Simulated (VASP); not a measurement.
# AgI (Fm-3m) in VASP: settings compared, part 2 of 2

VASP 6.6.1. Earlier steps stand in the parts before.

**4. Band structure, LDA**

POSCAR reads:

```
AgI
1.0
    0.0000000000      3.0845000000      3.0845000000
    3.0845000000      0.0000000000      3.0845000000
    3.0845000000      3.0845000000      0.0000000000
I Ag
1 1
Direct
    0.5000000000      0.5000000000      0.5000000000
    0.0000000000      0.0000000000      0.0000000000
```

INCAR.step1 reads:

```
SYSTEM = AgI
ALGO = Fast ; EDIFF = 1E-7
ENCUT = 520 ; ISIF = 2
ISMEAR = 0 ; LASPH = .True.
LCHARG = .True. ; LMAXMIX = 4
LREAL = .False. ; LWAVE = .False.
NELM = 60 ; PREC = Accurate
SIGMA = 0.02
```

KPOINTS.step1 reads:

```
k-points
0
Gamma
  8 8 8
  0 0 0
```

INCAR.step2 reads:

```
SYSTEM = AgI
ALGO = Fast ; EDIFF = 1E-7
ENCUT = 520 ; ICHARG = 11
ISIF = 2 ; ISMEAR = 0
LASPH = .True. ; LCHARG = .False.
LMAXMIX = 4 ; LREAL = .False.
LWAVE = .False. ; NELM = 60
PREC = Accurate ; SIGMA = 0.05
```

KPOINTS.step2 reads:

```
path GXWKGLUWLK,UX
15
line-mode
reciprocal
 0.0000000000  0.0000000000  0.0000000000  G
 0.5000000000  0.0000000000  0.5000000000  X

 0.5000000000  0.0000000000  0.5000000000  X
 0.5000000000  0.2500000000  0.7500000000  W

 0.5000000000  0.2500000000  0.7500000000  W
 0.3750000000  0.3750000000  0.7500000000  K

 0.3750000000  0.3750000000  0.7500000000  K
 0.0000000000  0.0000000000  0.0000000000  G

 0.0000000000  0.0000000000  0.0000000000  G
 0.5000000000  0.5000000000  0.5000000000  L

 0.5000000000  0.5000000000  0.5000000000  L
 0.6250000000  0.2500000000  0.6250000000  U

 0.6250000000  0.2500000000  0.6250000000  U
 0.5000000000  0.2500000000  0.7500000000  W

 0.5000000000  0.2500000000  0.7500000000  W
 0.5000000000  0.5000000000  0.5000000000  L

 0.5000000000  0.5000000000  0.5000000000  L
 0.3750000000  0.3750000000  0.7500000000  K

 0.6250000000  0.2500000000  0.6250000000  U
 0.5000000000  0.0000000000  0.5000000000  X
```

Potentials or basis: VASP PAW LDA potentials, release 64 (I, Ag).

Command:

```bash
> cat potpaw_LDA.64/I/POTCAR potpaw_LDA.64/Ag/POTCAR > POTCAR
> cp INCAR.step1 INCAR
> cp KPOINTS.step1 KPOINTS
> mpirun -np 1 vasp_std > vasp.out
> cp INCAR.step2 INCAR
> cp KPOINTS.step2 KPOINTS
> mpirun -np 1 vasp_std > vasp.out
```

It took 62 s on 1 thread of Intel Xeon Platinum 8259CL at 2.50GHz (Skylake/Cascade Lake), shared host; peak memory 0.25 GiB.

It converged, with:

| Property | Result |
| --- | --- |
| Band gap on the k mesh | 0.54 eV, indirect (least direct gap 2.02 eV) |
| Band gap along the path | 0.54 eV, indirect (least direct gap 2.02 eV) |

Levels at the corners of the path, in eV from the valence-band top:
| point | band 7 | band 8 | band 9 | band 10 | band 11 | band 12 |
| --- | --- | --- | --- | --- | --- | --- |
| Γ | -1.27 | -1.27 | -1.27 | 0.75 | 8.12 | 8.12 |
| X | -2.69 | -2.33 | -2.33 | 0.54 | 5.56 | 9.01 |
| X | -2.69 | -2.33 | -2.33 | 0.54 | 5.56 | 9.01 |
| W | -2.51 | -2.51 | -1.93 | 2.94 | 5.80 | 6.89 |
| W | -2.51 | -2.51 | -1.93 | 2.94 | 5.80 | 6.89 |
| K | -2.58 | -2.38 | -1.25 | 1.96 | 5.94 | 7.71 |
| K | -2.58 | -2.38 | -1.25 | 1.96 | 5.94 | 7.71 |
| Γ | -1.27 | -1.27 | -1.27 | 0.75 | 8.12 | 8.12 |
| Γ | -1.27 | -1.27 | -1.27 | 0.75 | 8.12 | 8.12 |
| L | -2.59 | 0.00 | 0.00 | 3.25 | 5.27 | 5.27 |
| L | -2.59 | 0.00 | 0.00 | 3.25 | 5.27 | 5.27 |
| U | -2.58 | -2.38 | -1.25 | 1.96 | 5.94 | 7.71 |
| U | -2.58 | -2.38 | -1.25 | 1.96 | 5.94 | 7.71 |
| W | -2.51 | -2.51 | -1.93 | 2.94 | 5.80 | 6.89 |
| W | -2.51 | -2.51 | -1.93 | 2.94 | 5.80 | 6.89 |
| L | -2.59 | 0.00 | 0.00 | 3.25 | 5.27 | 5.27 |
| L | -2.59 | 0.00 | 0.00 | 3.25 | 5.27 | 5.27 |
| K | -2.58 | -2.38 | -1.25 | 1.96 | 5.94 | 7.71 |
| U | -2.58 | -2.38 | -1.25 | 1.96 | 5.94 | 7.71 |
| X | -2.69 | -2.33 | -2.33 | 0.54 | 5.56 | 9.01 |

Caveat: the log is that of the step along the path at fixed density, whose energy, stress, charges and moments have no meaning; spin-orbit coupling is left out, which moves the levels of the heavy elements.

**5. Band structure, PBEsol**

POSCAR is that of step 4.

INCAR.step1 reads:

```
SYSTEM = AgI
ALGO = Fast ; EDIFF = 1E-7
ENCUT = 520 ; GGA = PS
ISIF = 2 ; ISMEAR = 0
LASPH = .True. ; LCHARG = .True.
LMAXMIX = 4 ; LREAL = .False.
LWAVE = .False. ; NELM = 60
PREC = Accurate ; SIGMA = 0.02
```

KPOINTS.step1 is that of step 4.

INCAR.step2 reads:

```
SYSTEM = AgI
ALGO = Fast ; EDIFF = 1E-7
ENCUT = 520 ; GGA = PS
ICHARG = 11 ; ISIF = 2
ISMEAR = 0 ; LASPH = .True.
LCHARG = .False. ; LMAXMIX = 4
LREAL = .False. ; LWAVE = .False.
NELM = 60 ; PREC = Accurate
SIGMA = 0.05
```

KPOINTS.step2 is that of step 4.

Potentials or basis: VASP PAW PBE potentials, release 64 (I, Ag).

Command:

```bash
> cat potpaw_PBE.64/I/POTCAR potpaw_PBE.64/Ag/POTCAR > POTCAR
> cp INCAR.step1 INCAR
> cp KPOINTS.step1 KPOINTS
> mpirun -np 1 vasp_std > vasp.out
> cp INCAR.step2 INCAR
> cp KPOINTS.step2 KPOINTS
> mpirun -np 1 vasp_std > vasp.out
```

It took 67 s on 1 thread of Intel Xeon Platinum 8259CL at 2.50GHz (Skylake/Cascade Lake), shared host; peak memory 0.27 GiB.

The run converged. Its results:

```
Band gap on the k mesh  : 0.63 eV, indirect (least direct gap 2.13 eV)
Band gap along the path : 0.63 eV, indirect (least direct gap 2.13 eV)
```

Levels at the corners of the path, in eV from the valence-band top:
| point | band 5 | band 6 | band 7 | band 8 | band 9 | band 10 | band 11 | band 12 | band 13 |
| --- | --- | --- | --- | --- | --- | --- | --- | --- | --- |
| Γ | -3.07 | -3.07 | -1.28 | -1.28 | -1.28 | 0.84 | 8.08 | 8.08 | 8.08 |
| X | -2.79 | -2.79 | -2.64 | -2.34 | -2.34 | 0.63 | 5.52 | 9.06 | 9.72 |
| X | -2.79 | -2.79 | -2.64 | -2.34 | -2.34 | 0.63 | 5.52 | 9.06 | 9.72 |
| W | -2.79 | -2.73 | -2.49 | -2.49 | -1.89 | 3.01 | 5.86 | 6.88 | 6.88 |
| W | -2.79 | -2.73 | -2.49 | -2.49 | -1.89 | 3.01 | 5.86 | 6.88 | 6.88 |
| K | -2.92 | -2.83 | -2.55 | -2.34 | -1.25 | 2.03 | 5.94 | 7.76 | 7.84 |
| K | -2.92 | -2.83 | -2.55 | -2.34 | -1.25 | 2.03 | 5.94 | 7.76 | 7.84 |
| Γ | -3.07 | -3.07 | -1.28 | -1.28 | -1.28 | 0.84 | 8.08 | 8.08 | 8.08 |
| Γ | -3.07 | -3.07 | -1.28 | -1.28 | -1.28 | 0.84 | 8.08 | 8.08 | 8.08 |
| L | -2.87 | -2.87 | -2.55 | 0.00 | 0.00 | 3.28 | 5.31 | 5.31 | 5.77 |
| L | -2.87 | -2.87 | -2.55 | 0.00 | 0.00 | 3.28 | 5.31 | 5.31 | 5.77 |
| U | -2.92 | -2.83 | -2.55 | -2.34 | -1.25 | 2.03 | 5.94 | 7.76 | 7.84 |
| U | -2.92 | -2.83 | -2.55 | -2.34 | -1.25 | 2.03 | 5.94 | 7.76 | 7.84 |
| W | -2.79 | -2.73 | -2.49 | -2.49 | -1.89 | 3.01 | 5.86 | 6.88 | 6.88 |
| W | -2.79 | -2.73 | -2.49 | -2.49 | -1.89 | 3.01 | 5.86 | 6.88 | 6.88 |
| L | -2.87 | -2.87 | -2.55 | 0.00 | 0.00 | 3.28 | 5.31 | 5.31 | 5.77 |
| L | -2.87 | -2.87 | -2.55 | 0.00 | 0.00 | 3.28 | 5.31 | 5.31 | 5.77 |
| K | -2.92 | -2.83 | -2.55 | -2.34 | -1.25 | 2.03 | 5.94 | 7.76 | 7.84 |
| U | -2.92 | -2.83 | -2.55 | -2.34 | -1.25 | 2.03 | 5.94 | 7.76 | 7.84 |
| X | -2.79 | -2.79 | -2.64 | -2.34 | -2.34 | 0.63 | 5.52 | 9.06 | 9.72 |

Caveat: the log is that of the step along the path at fixed density, whose energy, stress, charges and moments have no meaning; the PAW data sets were made with another functional, which shifts forces and pressure a little; spin-orbit coupling is left out, which moves the levels of the heavy elements. A hybrid or GW would open this gap; PBEsol tends to underestimate it.

**6. Band structure, LDA, spin-orbit coupling, no magnetisation**

INCAR reads:

```
SYSTEM = AgI
ALGO     = Normal         ! electronic algorithm
EDIFF    = 1E-6           ! SCF threshold, eV
ENCUT    = 520            ! plane-wave cutoff, eV
GGA      = CA             ! functional
GGA_COMPAT= .False.      
ISIF     = 2              ! what is computed and relaxed
ISMEAR   = 0              ! smearing method
KPAR     = 2            
LASPH    = .True.         ! aspherical terms in the spheres
LCHARG   = .False.        ! write CHGCAR
LMAXMIX  = 4              ! l up to which the mixer works
LORBIT   = 11             ! projections on sites
LREAL    = .False.        ! projectors in reciprocal space
LSORBIT  = .True.         ! spin-orbit coupling
LWAVE    = .False.        ! write WAVECAR
MAGMOM   = 0 0 0 0 0 0    ! initial moments
NBANDS   = 30             ! bands
NELM     = 100            ! most SCF steps
PREC     = Accurate       ! precision mode
SIGMA    = 0.02           ! smearing width, eV
```

KPOINTS reads:

```
k-points
0
Gamma
  6 6 6
  0 0 0
```

POSCAR is that of step 5.

KPOINTS_OPT reads:

```
path GXWKGLUWLK,UX
10
line-mode
reciprocal
 0.0000000000  0.0000000000  0.0000000000  G
 0.5000000000  0.0000000000  0.5000000000  X

 0.5000000000  0.0000000000  0.5000000000  X
 0.5000000000  0.2500000000  0.7500000000  W

 0.5000000000  0.2500000000  0.7500000000  W
 0.3750000000  0.3750000000  0.7500000000  K

 0.3750000000  0.3750000000  0.7500000000  K
 0.0000000000  0.0000000000  0.0000000000  G

 0.0000000000  0.0000000000  0.0000000000  G
 0.5000000000  0.5000000000  0.5000000000  L

 0.5000000000  0.5000000000  0.5000000000  L
 0.6250000000  0.2500000000  0.6250000000  U

 0.6250000000  0.2500000000  0.6250000000  U
 0.5000000000  0.2500000000  0.7500000000  W

 0.5000000000  0.2500000000  0.7500000000  W
 0.5000000000  0.5000000000  0.5000000000  L

 0.5000000000  0.5000000000  0.5000000000  L
 0.3750000000  0.3750000000  0.7500000000  K

 0.6250000000  0.2500000000  0.6250000000  U
 0.5000000000  0.0000000000  0.5000000000  X
```

Potentials or basis: VASP PAW LDA potentials, release 64 (I, Ag).

Command:

```bash
> cat potpaw_LDA.64/I/POTCAR potpaw_LDA.64/Ag/POTCAR > POTCAR
> mpirun -np 2 vasp_ncl > vasp.out
```

Wall time 1.7 min (2 MPI ranks of Intel Xeon Platinum 8259CL at 2.50GHz (Skylake/Cascade Lake), shared host); peak memory 0.29 GiB.

It converged, with:

```yaml
Free_energy: -6.0752 eV
Pressure: -5.1 GPa
Valence_electrons_inside_the_program's_atomic_spheres: I 4.25; Ag 9.71
```

**7. The runs side by side**

| task | level | potentials or basis | spin | cell | k mesh | smearing | ladder | gap on the mesh (eV) | pressure (GPa) |
| --- | --- | --- | --- | --- | --- | --- | --- | --- | --- |
| equation of state | optB86b-vdW | VASP PAW PBE potentials, release 64 (I, Ag) | off | as given | 8 × 8 × 8 | gaussian 0.01 eV | - | - | - |
| optical spectrum | LAK | VASP PAW PBE potentials, release 64 (I, Ag) | SOC, no magnetisation | volume scaled by 0.96 | 6 × 6 × 6 | fermi-dirac 0.1 eV | - | - | 5.0 |
| band structure | LDA | VASP PAW LDA potentials, release 64 (I, Ag) | off | as given | 8 × 8 × 8 | gaussian 0.02 eV | free | 0.54 | - |
| band structure | PBEsol | VASP PAW PBE potentials, release 64 (I, Ag) | off | as given | 8 × 8 × 8 | gaussian 0.02 eV | free | 0.63 | - |
| band structure | LDA | VASP PAW LDA potentials, release 64 (I, Ag) | SOC, no magnetisation | as given | 6 × 6 × 6 | gaussian 0.02 eV | free | - | -5.1 |

Alike in all rows: cutoff (eV) 520.

Caveats: the PAW data sets were made with another functional, which shifts forces and pressure a little (some runs); spin-orbit coupling is left out, which moves the levels of the heavy elements (some runs); spectra need much finer meshes, so this one isn't converged (some runs); independent-particle spectra lack excitons (some runs).

Total energies depend on the potentials used, so only differences within one code and one set of settings carry meaning.
